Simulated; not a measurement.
## Hf under changes of volume

One of the cells (23.523 Å³/atom); the others are scaled copies at fixed shape and fractional positions:

```
Hf
1.0
    -1.80500    1.80500    1.80500
     1.80500   -1.80500    1.80500
     1.80500    1.80500   -1.80500
Hf
1
Direct
  0.00000 0.00000 0.00000
```

This isn't the form of Hf at room conditions, which is hcp.

| Item | Value |
| --- | --- |
| Program | unnamed code |
| Functional | r2SCAN |
| Potentials or basis | all-electron LAPW, scalar-relativistic |
| Cutoff | 213 eV (chosen from the basis error) |
| Basis error allowed | 0.001 eV/atom |
| k mesh | 10 × 10 × 10 |
| Occupations | fermi-dirac, width 0.05 eV |
| Spin | no spin polarisation |

| volume (Å³/atom) | energy over the lowest point (meV/atom) | pressure (GPa) |
| --- | --- | --- |
| 22.112 | 0.00 | 0.3 |
| 22.582 | 2.58 | -1.8 |
| 23.052 | ? | ? |
| 23.523 | 24.92 | -5.5 |
| 23.993 | 43.76 | -7.1 |
| 24.464 | 67.23 | -8.6 |
| 24.934 | 95.00 | -10.0 |

Task: What does the run at 23.052 Å³/atom give?

Result: Energy over the lowest point 11.06 meV/atom; pressure -3.7 GPa.

Worked out: A Birch-Murnaghan fit of order 3 (a polynomial in V^(-2/3)) to the other rows has its minimum at 22.15 Å³/atom with B0 = V·E''(V) = 101 GPa (rough, since the energies scatter). It gives 11.03 meV/atom at 23.052 Å³/atom, against the run's 11.06, and -dE/dV = -3.8 GPa, against -3.7.

Energies are extrapolated to zero smearing.

Run times: 7 timed runs behind this (r2SCAN single point) took 2.5 s of wall time each, on one thread of AMD EPYC 9R45 (Zen 5). Launch command: `dft run input.yaml --threads 1 --pin off --max-ram 3072MiB --backend cpu --events-out ev --progress --plain --runs-dir out`. The hosts were shared, and the program was a development build.
